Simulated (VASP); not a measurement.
Input of a VASP 6.6.1 run:

The input INCAR:

```
SYSTEM = Bi2O3
PREC = Accurate
ENCUT = 520
EDIFF = 1E-6
ISMEAR = 0
SIGMA = 0.05
LREAL = .False.
LASPH = .True.
NELM = 100
ALGO = Fast
ISIF = 2
LWAVE = .False.
LCHARG = .False.
GGA = PS
NBANDS = 32
```

KPOINTS

```
regular mesh
0
Gamma
  9 9 6
  0 0 0
```

POSCAR

```
Bi2O3
1.0
    3.8535231672      0.0000000000      0.0000000000
   -1.9267615836      3.3372489569      0.0000000000
    0.0000000000      0.0000000000      5.9272598622
Bi O
2 3
Direct
    0.6666666667      0.3333333333      0.7564823500
    0.3333333333      0.6666666667      0.2435176500
    0.6666666667      0.3333333333      0.3684812900
    0.3333333333      0.6666666667      0.6315187100
    0.0000000000      0.0000000000      0.0000000000
```

Potentials or basis: VASP PAW PBE potentials, release 64 (Bi_d, O).

Run with:

```console
$ cat potpaw_PBE.64/Bi_d/POTCAR potpaw_PBE.64/O/POTCAR > POTCAR
$ mpirun -np 1 vasp_std > vasp.out
```

(1) Predict the pressure.

(2) Estimate the band gap on the k mesh.

(3) What does it give for the largest force?

Results:

(1) -0.5 GPa.

(2) 1.17 eV, indirect (least direct gap 1.62 eV).

(3) 0.110 eV/Å.

Caveat: the PAW data sets were made with another functional, which shifts forces and pressure a little; spin-orbit coupling is left out, which as a rule narrows the gap of such compounds by several tenths of an eV; an odd mesh through Γ misses points on the zone boundary, where band edges often lie.

Cost: the PBEsol single point behind this (5 atoms in its input) took 1.7 min of wall time on one MPI rank of AMD EPYC 9R45 (Zen 5). The host was shared with other jobs.
